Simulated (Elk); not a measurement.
Energy loss in ScCd (Pm-3m) at finite momentum

```
CELL_PARAMETERS angstrom
3.52626 0.00000 0.00000
0.00000 3.52626 0.00000
0.00000 0.00000 3.52626
ATOMIC_POSITIONS crystal
Sc 0.50000 0.50000 0.50000
Cd 0.00000 0.00000 0.00000
```

Conventional cell: a = 3.526 Å, b = 3.526 Å, c = 3.526 Å, α = 90.00°, β = 90.00°, γ = 90.00°. Sc (atom 1) has 8 Cd at 3.05 Å as nearest neighbours. Cd (atom 2) is surrounded by 8 Sc at 3.05 Å.

Unless marked otherwise, the numbers come from PBEsol, all-electron APW+lo in Elk 11.2.3 with local patches, scalar-relativistic. k mesh 6×6×6, line width of 0.109 eV, RKmax 7.5. Cell and positions are as listed in the database, not relaxed. This phase needn't be the one found at ambient conditions.

Random-phase approximation with local fields up to 2.2 bohr⁻¹ and an energy cutoff (emaxrf) of 31 eV, q along [100], window to 20 eV, curves smoothed by a further Gaussian of 0.3 eV.

Task: Where does the highest loss peak inside the window lie at each momentum transfer?

Result: 

| q (Å⁻¹) | peak (eV) | height |
| --- | --- | --- |
| 0.297 | 12.58 | 2.37 |
| 0.594 | 14.11 | 1.88 |
| 0.891 | 15.71 | 1.88 |

The highest peak can change from one feature to another as q grows.

Task: Tabulate −Im 1/ε(q, E).

Result: 

```
E (eV)  q = 0.30  q = 0.59  q = 0.89
   0.6     0.017     0.019     0.022
   1.0     0.031     0.025     0.028
   1.4     0.046     0.037     0.031
   1.8     0.055     0.045     0.040
   2.2     0.060     0.053     0.062
   2.6     0.080     0.070     0.076
   3.0     0.102     0.089     0.068
   3.4     0.110     0.099     0.071
   3.8     0.133     0.116     0.101
   4.2     0.156     0.131     0.132
   4.6     0.143     0.152     0.152
   5.0     0.132     0.182     0.155
   5.4     0.135     0.191     0.175
   5.8     0.140     0.180     0.212
   6.2     0.135     0.198     0.230
   6.6     0.141     0.258     0.231
   7.0     0.156     0.255     0.242
   7.4     0.160     0.191     0.283
   7.8     0.189     0.182     0.291
   8.2     0.291     0.261     0.270
   8.6     0.401     0.332     0.252
   9.0     0.476     0.348     0.280
   9.4     0.499     0.369     0.270
   9.8     0.481     0.363     0.218
  10.2     0.513     0.377     0.235
  10.6     0.579     0.423     0.296
  11.0     0.707     0.533     0.417
  11.4     1.019     0.537     0.591
  11.8     1.447     0.561     0.782
  12.2     2.065     0.790     0.801
  12.6     2.374     1.176     0.719
  13.0     2.052     1.499     0.598
  13.4     1.733     1.670     0.524
  13.8     1.581     1.838     0.544
  14.2     1.465     1.881     0.637
  14.6     1.362     1.763     0.784
  15.0     1.208     1.582     1.023
  15.4     1.031     1.258     1.633
  15.8     0.823     0.928     1.878
  16.2     0.775     0.901     1.427
  16.6     0.836     0.988     1.169
  17.0     0.696     0.904     1.072
  17.4     0.495     0.718     0.994
  17.8     0.513     0.703     0.984
  18.2     0.553     0.696     0.967
  18.6     0.537     0.649     0.843
  19.0     0.563     0.660     0.758
  19.4     0.616     0.685     0.794
  19.8     0.480     0.514     0.677
```

Caveats: coarse k mesh; filled d bands lie too high at this level, so their transitions start too early; this read-out of Elk was held against a second program or published values on a few crystals only; spectra summed at the mesh points alone; local fields cut at few waves; the k mesh is coarse, so small wiggles aren't features, and a higher peak can lie above the window.

Cost: 3 timed runs behind this (inputs of 2 atoms) took 2.4 min of wall time each, on one thread of Arm Neoverse V1. Launch command: `OMP_NUM_THREADS=1 elk`. The hosts were shared, so the times are rough.
